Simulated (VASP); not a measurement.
Input of a VASP 6.6.1 run:

File run.py:

```python
from ase.calculators.vasp import Vasp
from ase.dft.dos import DOS
from ase.io import read

atoms = read('CuCl2.cif', primitive_cell=True, subtrans_included=False)
calc = Vasp(
    directory='calc',
    xc='lda',
    pp='LDA',
    setups='recommended',
    prec='Accurate',
    encut=520,
    ediff=1e-06,
    ismear=0,
    sigma=0.1,
    lreal=False,
    lasph=True,
    nelm=60,
    algo='Fast',
    isif=2,
    lwave=False,
    lcharg=False,
    lmaxmix=4,
    ldautype=1,
    ldauprint=1,
    lorbit=11,
    ldau_luj={'Cu': {'L': 2, 'U': 5.3, 'J': 1.0}},
    kpts=[8, 8, 8],
    gamma=True,
    nbands=20,
)
atoms.calc = calc

print('energy (eV):', atoms.get_potential_energy())
print('free energy (eV):', atoms.get_potential_energy(force_consistent=True))
print('forces (eV/A):')
print(atoms.get_forces())
print('stress (eV/A^3, Voigt):', atoms.get_stress())
print('Fermi level (eV):', calc.get_fermi_level())
dos = DOS(calc, width=0.1, window=(-10, 10), npts=301)
print('E - E_F (eV), DOS (1/eV)')
for e, g in zip(dos.get_energies(), dos.get_dos()):
    print(f'{e:8.3f} {g:10.4f}')
```

Contents of CuCl2.cif:

```cif
data_CuCl2
_cell_length_a 4.50971800
_cell_length_b 4.50971800
_cell_length_c 13.71980600
_cell_angle_alpha 90.00000000
_cell_angle_beta 90.00000000
_cell_angle_gamma 90.00000000
_space_group_name_H-M_alt 'I4/mmm'
_space_group_name_Hall '-I 4 2'
_space_group_IT_number 139
loop_
_space_group_symop_operation_xyz
'x,y,z'
'-x,-y,-z'
'-y,x,z'
'y,-x,-z'
'-x,-y,z'
'x,y,-z'
'y,-x,z'
'-y,x,-z'
'x,-y,-z'
'-x,y,z'
'-y,-x,-z'
'y,x,z'
'-x,y,-z'
'x,-y,z'
'y,x,-z'
'-y,-x,z'
'x+1/2,y+1/2,z+1/2'
'-x+1/2,-y+1/2,-z+1/2'
'-y+1/2,x+1/2,z+1/2'
'y+1/2,-x+1/2,-z+1/2'
'-x+1/2,-y+1/2,z+1/2'
'x+1/2,y+1/2,-z+1/2'
'y+1/2,-x+1/2,z+1/2'
'-y+1/2,x+1/2,-z+1/2'
'x+1/2,-y+1/2,-z+1/2'
'-x+1/2,y+1/2,z+1/2'
'-y+1/2,-x+1/2,-z+1/2'
'y+1/2,x+1/2,z+1/2'
'-x+1/2,y+1/2,-z+1/2'
'x+1/2,-y+1/2,z+1/2'
'y+1/2,x+1/2,-z+1/2'
'-y+1/2,-x+1/2,z+1/2'
loop_
_atom_site_label
_atom_site_type_symbol
_atom_site_symmetry_multiplicity
_atom_site_Wyckoff_symbol
_atom_site_fract_x
_atom_site_fract_y
_atom_site_fract_z
_atom_site_occupancy
Cu1 Cu 2 a 0.0000000000 0.0000000000 0.0000000000 1
Cl1 Cl 4 c 0.5000000000 0.0000000000 0.0000000000 1
```

Potentials or basis: VASP PAW LDA potentials, release 64 (Cu, Cl).

Run with:

```sh
$ python run.py
```

**Question.** Estimate the band gap on the k mesh.

**Answer.** None (metal or under the smearing width).

**Question.** Estimate the pressure.

**Answer.** -2.1 GPa.

States per cell in windows of 0.5 eV (zero at the Fermi level; states under -8 eV left out):
| from (eV) | total | Cu1_d | Cl2_p | Cl3_p | Cu1_s | Cu1_p | Cl2_s |
| --- | --- | --- | --- | --- | --- | --- | --- |
| -8.0 | 0.00 | 0.00 | 0.00 | 0.00 | 0.00 | 0.00 | 0.00 |
| -7.5 | 0.00 | 0.00 | 0.00 | 0.00 | 0.00 | 0.00 | 0.00 |
| -7.0 | 0.00 | 0.00 | 0.00 | 0.00 | 0.00 | 0.00 | 0.00 |
| -6.5 | 0.00 | 0.00 | 0.00 | 0.00 | 0.00 | 0.00 | 0.00 |
| -6.0 | 0.19 | 0.02 | 0.04 | 0.04 | 0.03 | 0.00 | 0.00 |
| -5.5 | 0.72 | 0.15 | 0.15 | 0.15 | 0.08 | 0.01 | 0.00 |
| -5.0 | 0.67 | 0.19 | 0.13 | 0.13 | 0.04 | 0.02 | 0.00 |
| -4.5 | 1.10 | 0.48 | 0.19 | 0.19 | 0.01 | 0.02 | 0.00 |
| -4.0 | 2.04 | 0.70 | 0.38 | 0.38 | 0.01 | 0.09 | 0.00 |
| -3.5 | 1.21 | 0.71 | 0.13 | 0.13 | 0.00 | 0.03 | 0.00 |
| -3.0 | 2.99 | 2.05 | 0.24 | 0.24 | 0.00 | 0.01 | 0.00 |
| -2.5 | 1.92 | 1.63 | 0.06 | 0.06 | 0.00 | 0.00 | 0.00 |
| -2.0 | 2.82 | 1.57 | 0.33 | 0.33 | 0.04 | 0.02 | 0.01 |
| -1.5 | 2.06 | 0.62 | 0.44 | 0.44 | 0.01 | 0.02 | 0.01 |
| -1.0 | 3.64 | 0.87 | 0.91 | 0.91 | 0.04 | 0.01 | 0.01 |
| -0.5 | 1.62 | 0.32 | 0.45 | 0.45 | 0.02 | 0.02 | 0.01 |
| 0.0 | 0.35 | 0.04 | 0.12 | 0.12 | 0.00 | 0.00 | 0.00 |
| 0.5 | 0.38 | 0.15 | 0.08 | 0.08 | 0.00 | 0.01 | 0.00 |
| 1.0 | 0.19 | 0.08 | 0.04 | 0.04 | 0.00 | 0.00 | 0.00 |
| 1.5 | 0.09 | 0.04 | 0.02 | 0.02 | 0.00 | 0.00 | 0.00 |
| 2.0 | 0.00 | 0.00 | 0.00 | 0.00 | 0.00 | 0.00 | 0.00 |
| 2.5 | 0.00 | 0.00 | 0.00 | 0.00 | 0.00 | 0.00 | 0.00 |
| 3.0 | 0.02 | 0.00 | 0.00 | 0.00 | 0.01 | 0.00 | 0.00 |
| 3.5 | 0.13 | 0.00 | 0.00 | 0.00 | 0.05 | 0.00 | 0.01 |
| 4.0 | 0.13 | 0.00 | 0.00 | 0.00 | 0.05 | 0.00 | 0.01 |
| 4.5 | 0.30 | 0.01 | 0.01 | 0.01 | 0.09 | 0.01 | 0.01 |
| 5.0 | 0.13 | 0.00 | 0.01 | 0.01 | 0.03 | 0.01 | 0.00 |
| 5.5 | 0.43 | 0.01 | 0.01 | 0.01 | 0.04 | 0.06 | 0.00 |
| 6.0 | 1.05 | 0.02 | 0.05 | 0.05 | 0.09 | 0.09 | 0.01 |
| 6.5 | 1.45 | 0.03 | 0.07 | 0.07 | 0.09 | 0.12 | 0.01 |
| 7.0 | 0.47 | 0.01 | 0.02 | 0.02 | 0.04 | 0.04 | 0.01 |
| 7.5 | 0.86 | 0.01 | 0.03 | 0.03 | 0.05 | 0.06 | 0.01 |

Caveat: an odd number of electrons without spin polarisation forces a metal; a magnetic or distorted state may lie lower; the run has no spin polarisation; U without spin polarisation on a metal has little footing.

Run time: the VASP run behind this (3 atoms in its input) took 4.7 min (wall time) on one MPI rank of AMD EPYC 9R14 (Zen 4). The host was shared with other jobs.
